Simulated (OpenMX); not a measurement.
# SnS2 (Berndtite-2T) (P-3m1) in OpenMX: notebook

One crystal, SnS2 (Berndtite-2T), is run at these levels: PBE; tasks: band structure, single point, equation of state.

All numbers are computed with OpenMX 3.8.5; they aren't measurements. Logs are shortened: lines on timing, memory, paths and dates and some standing lists are left out, and cuts for length are marked.

### Step 1. Starting point

Symmetry: P-3m1, No. 164, trigonal system. The conventional cell has a = 3.639 Å, b = 3.639 Å, c = 5.868 Å, α = 90.00°, β = 90.00°, γ = 120.00°. Around Sn (site symmetry -3m) lie 6 S at 2.56 Å. S (site symmetry 3m) has 3 Sn at 2.56 Å as nearest neighbours.

### Step 2. Band structure, PBE

SnS2.dat

```
System.CurrrentDirectory             ./
System.Name                          SnS2
DATA.PATH                            ./DFT_DATA13
level.of.stdout                      1
level.of.fileout                     1
Species.Number                       2
<Definition.of.Atomic.Species
  Sn  Sn7.0-s3p2d1           Sn_PBE13
  S   S7.0-s2p2d1            S_PBE13
Definition.of.Atomic.Species>

Atoms.Number                         3
Atoms.SpeciesAndCoordinates.Unit     FRAC
<Atoms.SpeciesAndCoordinates
    1  Sn    0.0000000000    0.0000000000    0.0000000000   7.000  7.000
    2  S     0.6666666667    0.3333333333    0.7500000000   3.000  3.000
    3  S     0.3333333333    0.6666666667    0.2500000000   3.000  3.000
Atoms.SpeciesAndCoordinates>

Atoms.UnitVectors.Unit               Ang
<Atoms.UnitVectors
     3.6390000000    0.0000000000    0.0000000000
    -1.8195000000    3.1514664444    0.0000000000
     0.0000000000    0.0000000000    5.8680000000
Atoms.UnitVectors>

scf.XcType                           GGA-PBE
scf.SpinPolarization                 off
scf.ElectronicTemperature            580.226
scf.energycutoff                     500.0
scf.maxIter                          100
scf.EigenvalueSolver                 band
scf.Kgrid                            9 9 5
scf.Mixing.Type                      rmm-diisk
scf.Init.Mixing.Weight               0.05
scf.Min.Mixing.Weight                0.001
scf.Max.Mixing.Weight                0.3
scf.Mixing.History                   25
scf.Mixing.StartPulay                8
scf.criterion                        1.0e-8
scf.stress.tensor                    on
MD.Type                              nomd
Band.dispersion                      on
Band.Nkpath                          9
<Band.kpath
   17   0.000000  0.000000  0.000000    0.500000  0.000000  0.000000  G M
   10   0.500000  0.000000  0.000000    0.333333  0.333333  0.000000  M K
   20   0.333333  0.333333  0.000000    0.000000  0.000000  0.000000  K G
    9   0.000000  0.000000  0.000000    0.000000  0.000000  0.500000  G A
   17   0.000000  0.000000  0.500000    0.500000  0.000000  0.500000  A L
   10   0.500000  0.000000  0.500000    0.333333  0.333333  0.500000  L H
   20   0.333333  0.333333  0.500000    0.000000  0.000000  0.500000  H A
    9   0.500000  0.000000  0.500000    0.500000  0.000000  0.000000  L M
    9   0.333333  0.333333  0.000000    0.333333  0.333333  0.500000  K H
Band.kpath>
```

Potentials or basis: OpenMX 2013 PBE set, Sn7.0-s3p2d1, S7.0-s2p2d1, grid cutoff 500 Ry.

On the command line:

```sh
> openmx SnS2.dat -nt 1 > SnS2.std
```

SnS2.out:

```text
Required cutoff energy (Ryd) for 3D-grids = 500.0000
      Used cutoff energy (Ryd) for 3D-grids = 490.8799, 490.8799, 513.6909
  Num. of grids of a-, b-, and c-axes = 42, 42, 80

  Num.Grid1.    42
  Num.Grid2.    42
  Num.Grid3.    80

  Cell_Volume =    454.131215970173 (Bohr^3)
  GridVol     =      0.003218050000 (Bohr^3)
  Cell vectors (bohr) of the grid cell (gtv)
    gtv_a =  0.163731258868,  0.000000000000,  0.000000000000
    gtv_b = -0.081865629434,  0.141795429574,  0.000000000000
    gtv_c =  0.000000000000,  0.000000000000,  0.138611401262
    |gtv_a| =  0.163731258868
    |gtv_b| =  0.163731258869
    |gtv_c| =  0.138611401262

***********************************************************

***********************************************************
                  SCF history at MD= 1
***********************************************************

   SCF=   1  NormRD=  1.000000000000  Uele= -15.872040554959
   SCF=   2  NormRD=  1.447643519051  Uele= -15.942967045568
   SCF=   3  NormRD=  1.409574253676  Uele= -15.953840334247
   SCF=   4  NormRD=  0.733909871971  Uele= -16.153492720821
   SCF=   5  NormRD=  0.411809080772  Uele= -16.242114945522
   SCF=   6  NormRD=  0.249562072165  Uele= -16.281012566029
   SCF=   7  NormRD=  0.161294339882  Uele= -16.298073667570
   SCF=   8  NormRD=  0.109109290521  Uele= -16.305532110302
   SCF=   9  NormRD=  0.018248173841  Uele= -16.306560895139
   SCF=  10  NormRD=  0.009814103637  Uele= -16.313395375809
   SCF=  11  NormRD=  0.000942706795  Uele= -16.308643497002
   SCF=  12  NormRD=  0.000060789389  Uele= -16.308700505189
   SCF=  13  NormRD=  0.000002353227  Uele= -16.308671493441
   SCF=  14  NormRD=  0.000000344256  Uele= -16.308670922739
   SCF=  15  NormRD=  0.000000137076  Uele= -16.308670949602
   SCF=  16  NormRD=  0.000000003904  Uele= -16.308670963628
   SCF=  17  NormRD=  0.000000000211  Uele= -16.308670966676

***********************************************************
        Total energy (Hartree) at MD = 1
***********************************************************

  Uele.        -16.308670966676

  Ukin.         58.924318393803
  UH0.        -987.415928111522
  UH1.           0.024146491372
  Una.         -47.868874145159
  Unl.          -8.937741077184
  Uxc0.         -9.027684116691
  Uxc1.         -9.027684116691
  Ucore.       911.173269307739
  Uhub.          0.000000000000
  Ucs.           0.000000000000
  Uzs.           0.000000000000
  Uzo.           0.000000000000
  Uef.           0.000000000000
  UvdW           0.000000000000
  Utot.        -92.156177374333

  Note:
[... 19 lines left out ...]
  (see also PRB 72, 045121(2005) for the energy contributions)

  Chemical potential (Hartree)      -0.182464532554

***********************************************************
           Eigenvalues (Hartree) of SCF KS-eq.
***********************************************************

   Chemical Potential (Hatree) =  -0.18246453255415
   Number of States            =  25.99999999999995
   Eigenvalues
              Up-spin           Down-spin

   kloop=0
   k1=  -0.44444 k2=  -0.44445 k3=  -0.40000

    1   -0.99762515428496  -0.99762515428496
    2   -0.99378400586840  -0.99378400586840
    3   -0.99300648403726  -0.99300648403726
    4   -0.99104109828051  -0.99104109828051
    5   -0.99053382667601  -0.99053382667601
    6   -0.64674255281473  -0.64674255281473
[... 11 lines left out ...]
   18    0.09858458223505   0.09858458223505
[... 9 lines left out ...]
    4   -0.99104177677810  -0.99104177677810
    5   -0.99053783186219  -0.99053783186219
    6   -0.64880637311889  -0.64880637311889
[... 11 lines left out ...]
   18    0.08243452931788   0.08243452931788
   19    0.17019671344973   0.17019671344973
   [... 21 higher levels ...]

   [... 200 further k-points ...]

   kloop=202
   k1=   0.00000 k2=  -0.00000 k3=   0.00000

    1   -0.99494942978076  -0.99494942978076
    2   -0.99490290895702  -0.99490290895702
    3   -0.99253086761020  -0.99253086761020
    4   -0.99167029535193  -0.99167029535193
    5   -0.99163315950824  -0.99163315950824
    6   -0.72734033323916  -0.72734033323916
[... 11 lines left out ...]
   18    0.17447084278896   0.17447084278896
   19    0.20555990892348   0.20555990892348
   [... 21 higher levels ...]

***********************************************************
                   Mulliken populations
***********************************************************

  Total spin moment (muB)   0.000000000

                    Up spin      Down spin     Sum           Diff
      1   Sn      6.428656844  6.428656844  12.857313687   0.000000000
      2    S      3.285671578  3.285671578   6.571343156   0.000000000
      3    S      3.285671578  3.285671578   6.571343156   0.000000000

 Sum of MulP: up   =    13.00000 down          =    13.00000
              total=    26.00000 ideal(neutral)=    26.00000

  Decomposed Mulliken populations

    1   Sn          Up spin      Down spin     Sum           Diff
            multiple
  s           0    0.602641542  0.602641542   1.205283083   0.000000000
   sum over m      0.602641542  0.602641542   1.205283083   0.000000000
  s           1    0.007122904  0.007122904   0.014245809   0.000000000
   sum over m      0.007122904  0.007122904   0.014245809   0.000000000
  s           2   -0.005954118 -0.005954118  -0.011908236   0.000000000
   sum over m     -0.005954118 -0.005954118  -0.011908236   0.000000000
   sum over m+mul  0.603810328  0.603810328   1.207620656   0.000000000
  px          0    0.289699475  0.289699475   0.579398951   0.000000000
  py          0    0.289835461  0.289835461   0.579670923   0.000000000
  pz          0    0.250082338  0.250082338   0.500164676   0.000000000
   sum over m      0.829617275  0.829617275   1.659234550   0.000000000
  px          1   -0.003149087 -0.003149087  -0.006298174   0.000000000
  py          1   -0.003120514 -0.003120514  -0.006241028   0.000000000
  pz          1    0.005046760  0.005046760   0.010093521   0.000000000
   sum over m     -0.001222841 -0.001222841  -0.002445681   0.000000000
   sum over m+mul  0.828394434  0.828394434   1.656788868   0.000000000
  d3z^2-r^2   0    0.999503005  0.999503005   1.999006010   0.000000000
  dx^2-y^2    0    0.999182271  0.999182271   1.998364542   0.000000000
  dxy         0    0.999156288  0.999156288   1.998312575   0.000000000
[... 36 lines left out ...]
  px          0    0.705793849  0.705793849   1.411587698   0.000000000
  py          0    0.705761923  0.705761923   1.411523846   0.000000000
  pz          0    0.762831218  0.762831218   1.525662435   0.000000000
   sum over m      2.174386990  2.174386990   4.348773980   0.000000000
  px          1    0.020335332  0.020335332   0.040670664   0.000000000
  py          1    0.020318222  0.020318222   0.040636444   0.000000000
  pz          1    0.029549536  0.029549536   0.059099071   0.000000000
   sum over m      0.070203089  0.070203089   0.140406178   0.000000000
   sum over m+mul  2.244590079  2.244590079   4.489180158   0.000000000
  d3z^2-r^2   0    0.009398827  0.009398827   0.018797653   0.000000000
  dx^2-y^2    0    0.009338883  0.009338883   0.018677766   0.000000000
  dxy         0    0.009341579  0.009341579   0.018683158   0.000000000
  dxz         0    0.017563681  0.017563681   0.035127361   0.000000000
  dyz         0    0.017554381  0.017554381   0.035108761   0.000000000
   sum over m      0.063197350  0.063197350   0.126394699   0.000000000
   sum over m+mul  0.063197350  0.063197350   0.126394699   0.000000000

***********************************************************
       xyz-coordinates (Ang) and forces (Hartree/Bohr)
***********************************************************

<coordinates.forces
  3
    1    Sn     0.00000   0.00000   0.00000   0.000000000020 -0.000000000000  0.000000000001
    2     S     1.81950   1.05049   4.40100  -0.000059772976  0.000052060702 -0.013286346833
    3     S    -0.00000   2.10098   1.46700   0.000059772956 -0.000052060702  0.013286346833
coordinates.forces>

***********************************************************
       Fractional coordinates of the final structure
***********************************************************

     1     Sn     0.00000000000000   0.00000000000000   0.00000000000000
     2      S     0.66666666670000   0.33333333330000   0.75000000000000
     3      S     0.33333333330000   0.66666666670000   0.25000000000000
```

SnS2.std:

```text
*******************************************************
 Welcome to OpenMX   Ver. 3.8.5
 Copyright (C), 2002-2014, T. Ozaki
 OpenMX comes with ABSOLUTELY NO WARRANTY.
 This is free software, and you are welcome to
 redistribute it under the constitution of the GNU-GPL.
*******************************************************
[... 234 lines left out ...]
  Uzs   =       0.000000000000
  Uzo   =       0.000000000000
  Uef   =       0.000000000000
  UvdW  =       0.000000000000
  Utot  =     -92.156177374333

*******************************************************
             MD or geometry opt. at MD = 1
*******************************************************

outputting data on grids to files...

The calculation was normally finished.
```

Run time: 2.7 min. Hardware: 1 thread of Intel Xeon Platinum 8259CL at 2.50GHz (Skylake/Cascade Lake), shared host; peak memory 0.94 GiB.

Results:

| Quantity | Value |
| --- | --- |
| Free energy | -2507.6973 eV |
| Pressure | 6.7 GPa |
| Largest force | 0.683 eV/Å |
| Band gap on the k mesh | 1.55 eV, indirect (least direct gap 1.96 eV) |
| Band gap along the path | 1.52 eV, indirect (least direct gap 1.96 eV) |
| Mulliken charges | Sn +1.14; S -0.57 e |

Forces on the atoms (eV/Å):
```
Sn   0.000  0.000  0.000
S   -0.003  0.003 -0.683
S    0.003 -0.003  0.683
```

Levels at the corners of the path, in eV from the valence-band top:
```tsv
point	band 9	band 10	band 11	band 12	band 13	band 14	band 15	band 16	band 17	band 18
Γ	-0.74	-0.73	-0.37	-0.37	-0.03	1.93	3.70	5.24	5.24	10.49
M	-4.63	-2.88	-2.75	-1.04	-0.30	1.85	4.53	6.03	7.68	7.98
K	-3.75	-3.75	-3.45	-1.44	-1.44	2.11	7.10	7.10	7.62	9.22
Γ	-0.74	-0.73	-0.37	-0.37	-0.03	1.93	3.70	5.24	5.24	10.49
A	-2.00	-0.81	-0.81	-0.23	-0.22	3.22	3.74	4.95	4.95	10.41
L	-5.08	-2.59	-1.94	-0.76	-0.66	1.59	4.88	5.57	6.86	8.64
H	-4.27	-4.27	-3.82	-0.37	-0.37	3.04	5.50	5.50	6.94	9.16
A|L	-2.00	-0.81	-0.81	-0.23	-0.22	3.22	3.74	4.95	4.95	10.41
M|K	-4.63	-2.88	-2.75	-1.04	-0.30	1.85	4.53	6.03	7.68	7.98
H	-4.27	-4.27	-3.82	-0.37	-0.37	3.04	5.50	5.50	6.94	9.16
```

Caveat: Mulliken charges move with the basis; spin-orbit coupling is left out, which moves the levels of the heavy elements; this functional lacks dispersion, which binds the layers, so the pressure and a relaxed spacing across them are unreliable; the basis of atomic orbitals isn't converged, which shifts pressures, moduli and gaps.

(Continued in part 2 of 2.)
